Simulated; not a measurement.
## Density of states of MgNi$_{3}$C

Space group Pm-3m (No. 221). a = 3.809 Å, b = 3.809 Å, c = 3.809 Å, α = 90.00°, β = 90.00°, γ = 90.00°
```
atom  site  symmetry       x       y       z
  Mg    1a      m-3m  0.0000  0.0000  0.0000
  Ni    3c    4/mm.m  0.0000  0.5000  0.5000
   C    1b      m-3m  0.5000  0.5000  0.5000
```

The runs use the primitive cell with vectors (3.809, 0.000, 0.000), (0.000, 3.809, 0.000), (0.000, 0.000, 3.809) Å, to which the k mesh refers.

The cell is COD entry 1100063, as deposited and not checked against the literature; nothing was relaxed.

Level of theory: DFT, PBE, all-electron LAPW, scalar-relativistic.

Numerical set-up: a Γ-centred 7×7×7 k mesh, Fermi–Dirac smearing of 0.05 eV, basis error target 1 meV/atom, spin-polarised from start moments Ni2 1.5, Ni3 1.5, Ni4 1.5 μB (the moments died away, and the run ended non-magnetic).

**Question.** Which of the resolved shells contributes most within 0.3 eV of the Fermi level?

**Answer.** Ni 3d, with 73 % of all states there; C 2p follows with 14 %.

**Question.** Where is the centre of the filled Ni 3d states between -14 eV and the top of the filled states?

**Answer.** -2.21 eV from the Fermi level.

**Question.** Tabulate the density of states.

**Answer.** States per eV and cell, averaged over 0.6 eV, from -7.0 to 6.0 eV, with energies (bin centres) from the Fermi level; empty bins are left out. The partial columns, the largest 5 alone, are projections on Löwdin-orthogonalised atomic shells (those that the program's projection atoms carry: the occupied ones and, for some elements, an empty d or f shell; other empty shells have no column), summed over atoms of an element. Weights on diffuse s and p shells depend on that basis and aren't pure angular character.
```tsv
E (eV)	total	Ni 3d	C 2p	Ni 4s	Mg 3s	C 2s
-6.8	2.88	0.64	1.35	0.60	0.21	0.04
-6.2	2.38	0.61	0.99	0.39	0.23	0.10
-5.6	1.32	0.44	0.65	0.15	0.02	0.04
-5.0	2.35	0.92	1.14	0.18	0.03	0.03
-4.4	2.98	1.45	0.94	0.22	0.29	0.00
-3.8	1.74	0.96	0.16	0.14	0.45	0.00
-3.2	4.71	3.77	0.10	0.56	0.10	0.00
-2.6	9.16	8.14	0.17	0.33	0.05	0.00
-2.0	9.08	8.54	0.05	0.11	0.04	0.01
-1.4	10.68	10.20	0.10	0.10	0.05	0.02
-0.8	6.11	5.92	0.03	0.03	0.06	0.00
-0.2	3.89	2.93	0.48	0.28	0.00	0.02
0.4	2.38	1.44	0.52	0.14	0.08	0.00
1.0	0.75	0.40	0.21	0.07	0.01	0.00
1.6	0.98	0.39	0.15	0.08	0.12	0.00
2.2	0.79	0.25	0.10	0.05	0.16	0.00
2.8	1.04	0.27	0.15	0.05	0.23	0.00
3.4	1.98	0.50	0.28	0.11	0.38	0.12
4.0	2.55	0.54	0.34	0.45	0.14	0.25
4.6	1.84	0.32	0.33	0.42	0.03	0.09
5.2	0.85	0.10	0.10	0.11	0.05	0.03
5.8	2.66	0.22	0.19	0.57	0.09	0.16
```

The run behind this (5 atoms in its input) needed 69 s (wall time) on 2 threads (processor not recorded). The program was a development build.
